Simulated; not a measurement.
# B2W under changes of volume

One of the cells (8.030 Å³/atom); the others are scaled copies at fixed shape and fractional positions:

```
W B
1.0
     3.02000    0.00000    0.00000
    -1.51000    2.61540    0.00000
     0.00000    0.00000    3.05000
W B
1 2
Cartesian
  0.0000 0.0000 0.0000
  1.5100 0.8718 1.5250
  0.0000 1.7436 1.5250
```

```yaml
Program: an electronic-structure code
Functional: LDA
Potentials_or_basis: built-in PAW
Cutoff: "420 eV (not typed: the program's choice for these potentials)"
k_mesh: 10 × 10 × 9
Occupations: fermi-dirac, width 0.05 eV
Spin: no spin polarisation
```

```csv
volume (Å³/atom),energy over the lowest point (meV/atom),pressure (GPa)
7.548,?,?
7.709,93.89,42.1
7.870,57.03,31.7
8.030,30.09,22.3
8.191,12.14,13.7
8.351,2.37,6.0
8.512,0.00,-1.1
```

Question: What does the run at 7.548 Å³/atom give?

Answer: Energy over the lowest point 141.66 meV/atom; pressure 53.5 GPa.

Worked out: A Birch-Murnaghan fit of order 3 (a polynomial in V^(-2/3)) to the other rows has its minimum at 8.48 Å³/atom with B0 = V·E''(V) = 363 GPa and B' = 3.9 at fixed shape and positions, which overstates the stiffness. It gives 141.72 meV/atom at 7.548 Å³/atom, against the run's 141.66, and -dE/dV = 53.4 GPa, against 53.5.

Energies are extrapolated to zero smearing.

Caveats: the PAW data sets come from PBE, with cores solved anew for the run's functional, which leaves a small shift of forces and pressure.

Cost: 7 timed runs behind this (LDA single point; inputs of 3 atoms) took 0.91 to 1.3 s of wall time each (median 1 s), on 2 threads of Arm Neoverse V1. Launch command: `dft run input.yaml --threads 2 --pin off --max-ram 5632MiB --backend cpu --events-out ev --progress --plain --runs-dir out`. The hosts were shared, so the times are rough. The program was a development build.
